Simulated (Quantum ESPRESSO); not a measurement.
NaCrO2:

```
Cr Na O
1.0
     1.49540    0.86337    5.25411
    -1.49540    0.86337    5.25411
     0.00000   -1.72674    5.25411
Cr Na O
1 1 2
Direct
  0.00000 0.00000 0.00000
  0.50000 0.50000 0.50000
  0.73280 0.73280 0.73280
  0.26720 0.26720 0.26720
```

The cell is a database's computed one.

```yaml
Program: Quantum ESPRESSO 7.5
Task: Hubbard U by linear response
Functional: LDA
Potentials_or_basis: JTH 2.0 LDA
Cutoff: 490 eV
Density_cutoff: 2939 eV
k_mesh: 6 × 6 × 6
Occupations: fermi-dirac, width 0.05 eV
Spin: collinear spin, ferromagnetic start
Starting_moments: "[3.0, 0.0, 0.0, 0.0] μB"
Hubbard_terms: Cr d U = 8 eV
Start_of_the_occupations: default
Hubbard_projectors: ortho-atomic
Form_of_the_LDA_correlation: PW92
Mixing_beta: 0.3
Most_SCF_iterations: 120
SCF_threshold: 8e-10 Ry
q_mesh: 2 × 2 × 2
```

The first run showed a gap, so the response started from a second, tighter run with fixed occupations.

Task: What Hubbard parameters does linear response give?

Result: U = 4.46 eV on Cr 3d. The values belong to these projectors, potentials and this ground state, and don't carry over to other codes.

Hubbard U from linear response:
```csv
site,manifold,U (eV)
1,Cr-3d,4.46
```
On the first site the bare response is -0.221 and the screened one -0.111 eV⁻¹.

Eigenvalues of the final occupation matrices:
| site | spin | trace | eigenvalues |
| --- | --- | --- | --- |
| Cr 1 3d | 1 | 3.67 | 0.36 0.36 0.98 0.98 0.99 |
| Cr 1 3d | 2 | 0.59 | 0.06 0.06 0.06 0.20 0.20 |

Caveat: a cell with one magnetic atom can't hold antiferromagnetic order, which such compounds often take.

Timing: the Quantum ESPRESSO run behind this (4 atoms in its input) took 33 min of wall time on one thread of Arm Neoverse V2. The host was shared with other jobs.
